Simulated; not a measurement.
A plane-wave DFT run (scalar-relativistic PAW potentials unless the input names others): input and command.

```yaml
crystal:
  lattice:
    - [3.7194454696, 0.0, 0.0]
    - [0.0, 3.7194454696, 0.0]
    - [0.0, 0.0, 3.7194454696]
  atoms:
    - { symbol: Cu, position: [0.0, 0.5, 0.5] }
    - { symbol: Cu, position: [0.5, 0.0, 0.5] }
    - { symbol: Cu, position: [0.5, 0.5, 0.0] }
    - { symbol: Pd, position: [0.0, 0.0, 0.0] }
basis:
  ecutwfc: 420
  ecutrho_ratio: 2
kpoints:
  mp_grid: { grid: [12, 12, 12] }
hamiltonian:
  xc: pbe
scf:
  occupations: { method: gaussian, width: 0.1 }
  max_iter: 75
output:
  forces: true
  eigenvalues: true
  stress: true
```

```bash
dft run input.yaml --threads 1 --pin off --max-ram 2560MiB --backend cpu --events-out ev --progress --plain --runs-dir out
```

Abridged log:
```
Basis set: ecut = 420 eV, 1021 PW (Γ), exchange–correlation on 48×48×48 points (8 copies of the dense FFT grid, shifted against one another)
Bands: 45, of which v1, the nominal top of the filled ones, is band 38 counted from 1 (37 counted from 0)
Symmetry: 48 space group operations
k-points: 84 of 1728
SCF iter   1: F=—  HF=-26848.813752 eV  |F-HF|=—  |Δ(HF+E_count)|=         —  Δρ=2.81e-3  dr2=4.25e-3  ethr=1.77e-3  ⟨swp⟩=5.9  Hψ=14198  notcnv=0  defer=40
SCF iter   2: F=—  HF=-26848.812771 eV  |F-HF|=—  |Δ(HF+E_count)|=   9.81e-4  Δρ=1.32e-3  dr2=1.03e-3  ethr=5.67e-6  ⟨swp⟩=2.0  Hψ=4825  notcnv=0  defer=39
SCF iter   3: F=—  HF=-26848.812697 eV  |F-HF|=—  |Δ(HF+E_count)|=   7.35e-5  Δρ=4.15e-4  dr2=6.49e-5  ethr=1.37e-6  ⟨swp⟩=1.3  Hψ=3826  notcnv=0  defer=39
SCF iter   4: F=—  HF=-26848.812682 eV  |F-HF|=—  |Δ(HF+E_count)|=   1.50e-5  Δρ=1.61e-4  dr2=1.73e-5  ethr=8.66e-8  ⟨swp⟩=2.0  Hψ=5284  notcnv=0  defer=39
SCF iter   5: F=—  HF=-26848.812680 eV  |F-HF|=—  |Δ(HF+E_count)|=   2.30e-6  Δρ=4.49e-5  dr2=8.90e-7  ethr=2.30e-8  ⟨swp⟩=1.6  Hψ=4172  notcnv=0  defer=39
SCF iter   6: F=-26848.812680 eV  HF=-26848.812680 eV  |F-HF|=3.01e-8  |Δ(HF+E_count)|=   2.70e-8  Δρ=9.39e-6  dr2=5.57e-8  ethr=1.33e-10  ⟨swp⟩=6.7  Hψ=17553  notcnv=0
SCF 1 converged in 6 iterations: F = -26848.812680 eV  dr2 = 5.57e-8
SCF converged after 6 iterations
Free energy (F): -26848.812680 eV
Harris-Foulkes:  -26848.812680 eV  (|F-HF|=3.01e-8)
Internal energy: -26848.805580 eV  (E = F + TS)
E sigma→0 (E₀):  -26848.809130 eV
Entropy (-TS):   -0.007100 eV (-1.775 meV/atom)
Fermi energy:    16.946140 eV
--- Forces (eV/Å), atoms counted from 1 ---
  atom   1  Cu     0.00000000     0.00000000     0.00000000
  atom   2  Cu     0.00000000     0.00000000     0.00000000
  atom   3  Cu     0.00000000     0.00000000     0.00000000
  atom   4  Pd     0.00000000     0.00000000     0.00000000
--- Stress (GPa, compression-positive) ---
        0.888052       0.000000       0.000000
        0.000000       0.888052       0.000000
        0.000000       0.000000       0.888052
  P = ⅓ Tr σ = 0.8881 GPa (8.881 kbar)
```

Problem. What is wrong with this input?

Solution. The fault is a density cutoff too low for products of the waves, which reach up to 4 times the waves' cutoff (basis.ecutrho_ratio: not typed → 2, the first being the value of the sound run). Setting it back cures it. The log, from which this was withheld above, says: «Warning: basis.ecutrho_ratio = 2 (ecutrho = 840 eV) is below the records' recommended 1680 eV» «settings of this run that can trade accuracy for cost: basis.ecutrho_ratio < 4. Do not mix this run's numbers with those of runs without the same settings; the input reference describes each key» The run converged all the same, with an energy at zero smearing 10.30 meV/atom below the reference's, pressure 0.89 GPa, largest force 0.000 eV/Å, no gap on the mesh, so convergence alone doesn't show that an input is right. A reference run on usual settings, whose relaxation ended at this geometry, converged, and the end of its own relaxation has pressure 0.03 GPa, largest force 0.000 eV/Å, no gap on the mesh.

The run took 6.3 s on 1 thread of Intel(R) Xeon(R) 6975P-C (Granite Rapids), on a shared host, peak memory 0.48 GiB.